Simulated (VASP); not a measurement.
Runs of VASP 6.6.1 on SiO2. The structure is hexagonal, space group P6_422 (No. 181). The conventional cell has a = 5.061 Å, b = 5.061 Å, c = 5.541 Å, α = 90.00°, β = 90.00°, γ = 120.00°. Si (site symmetry 222) is surrounded by 4 O at 1.61 Å. O (site symmetry 2) is surrounded by 2 Si at 1.61 Å. The cell comes from a database or a generator and needn't be the stable form of this composition.

```csv
task,cell,k mesh,cutoff (eV),smearing,ladder,gap on the mesh (eV),pressure (GPa),relaxed volume (Å³/atom)
relaxation of cell and atoms,relaxed,6 × 6 × 4,600,gaussian 0.02 eV,gaps,5.49,0.0,13.53
dielectric tensor,as given,6 × 6 × 6,520,gaussian 0.02 eV,free,5.45,-,-
band structure,as given,6 × 6 × 6,520,gaussian 0.02 eV,gaps,5.45,(a),-
relaxation of cell and atoms,relaxed,5 × 5 × 4,600,fermi-dirac 0.05 eV,-,5.49,0.0,13.52
```

Alike in all rows: level LDA; potentials or basis VASP PAW LDA potentials, release 64 (Si, O); no spin polarisation.

Problem. Fill in the values left out.

Solution. (a) -1.1.

Caveats: an odd mesh through Γ misses points on the zone boundary, where band edges often lie (some runs).

Not every run made on this cell is shown here.

Timing: 4 timed runs behind this (inputs of 9 atoms) took 1.9 to 17 min of wall time each, on 1 to 4 MPI ranks of various AMD EPYC and Intel Xeon processors. Among them: LDA band structure, 2.1 min on 2 MPI ranks; LDA cell relaxation (2 runs), 1.9 to 3.6 min each on 1 to 4 MPI ranks. This isn't a like-for-like benchmark. The hosts were shared with other jobs, which can slow a run.
